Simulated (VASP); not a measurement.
LaNi2P2: equation of state with PBE

The system is LaNi2P2.

```xyz
5
Lattice="-2.0035 2.0035 4.8160 2.0035 -2.0035 4.8160 2.0035 2.0035 -4.8160" Properties=species:S:1:pos:R:3 pbc="T T T"
La    0.0000    0.0000    0.0000
Ni    2.0035    0.0000    2.4080
Ni    0.0000    2.0035    2.4080
P     0.0000    0.0000    6.0104
P     0.0000    0.0000    3.6216
```

```json
{
 "Program": "VASP 6.6.1",
 "Task": "equation of state",
 "Functional": "PBE",
 "Potentials or basis": "VASP PAW PBE potentials, release 64 (La, Ni, P)",
 "Cutoff": "520 eV",
 "k mesh": "9 × 9 × 9",
 "Occupations": "fermi-dirac, width 0.05 eV",
 "Spin": "collinear spin, ferromagnetic start",
 "Starting moments": "[0.0, 1.0, 1.0, 0.0, 0.0] μB"
}
```

```yaml
Equilibrium_volume: 15.39 Å³/atom
Bulk_modulus_at_fixed_shape_and_positions: 136 GPa
Pressure_derivative_of_the_bulk_modulus: "4.7 (rough: it moves with the points fitted)"
```

Energy against volume, from the lowest point:
```csv
volume (Å³/atom),energy (meV/atom)
14.537,22.51
14.847,8.75
15.156,1.48
15.465,0.00
15.774,3.68
```

All runs of the series together: 48 min on 1 thread of AMD EPYC 9R45 96-Core Processor (Zen 5), on a shared host.

Caveat: the cell was scaled at fixed shape and fractional positions, which overstates the stiffness of a crystal with free parameters, most of all of layers and chains. Spin-orbit coupling is left out, which matters for the levels of La.
